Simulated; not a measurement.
MgSi: energy along a strain

MgSi, P4/mmm, a = 2.908 Å, c = 4.103 Å (as given, not relaxed at this level: -3.3 GPa). The structure is a Materials Project entry; whether it is the stable form wasn't checked. The program: LDA, PAW, 420 eV, Γ-centred 16×16×12 mesh on 2 atoms, Gaussian smearing 0.15 eV; no spin polarisation. Cell vectors (Å): 2.908 0.000 0.000; 0.000 2.908 0.000; 0.000 0.000 4.103. The cell is strained by x per cent times the pattern (0 0 0 0 1 0) in the order xx yy zz yz xz xy (engineering shears), with fractional coordinates held. y is the free energy over the start, V0 = 17.355 Å³/atom. Symmetry makes y even in x.

| x (%) | y (meV/atom) |
| --- | --- |
| -4.00 | ? |
| -2.00 | 0.28 |
| 0.00 | 0.00 |
| 1.00 | 0.07 |
| 1.50 | 0.16 |
| 2.50 | 0.43 |
| 3.00 | 0.61 |
| 3.50 | 0.82 |

**Question.** Fit y = c2 x² + c4 x⁴ to the other rows, get the stiffness along the pattern, and predict the missing energy.

**Answer.** Least squares on the rows shown. y = 0.07104 x² − 0.0003412 x⁴. The clamped-ion stiffness p·C·p = 2 × 0.7104 eV × 160.2 / 17.355 Å³ = 13.1 GPa, which is C55 in these axes (second derivative at the start, which stands under stress). At x = -4.00 the fit asked for gives 1.05 meV/atom. The run gave 1.07 meV/atom, so the fit is 0.02 meV/atom too low, a small miss on the scale of the series.

Run times: 8 of the runs behind this (LDA single point; inputs of 2 atoms) needed 3.1 to 9.1 s of wall time each (median 8.5 s), on one thread (processor not recorded). Launch command: `dft run input.yaml --threads 1 --pin off --max-ram 1228MiB --backend cpu --events-out ev --progress --plain --runs-dir out`. The program was a development build.
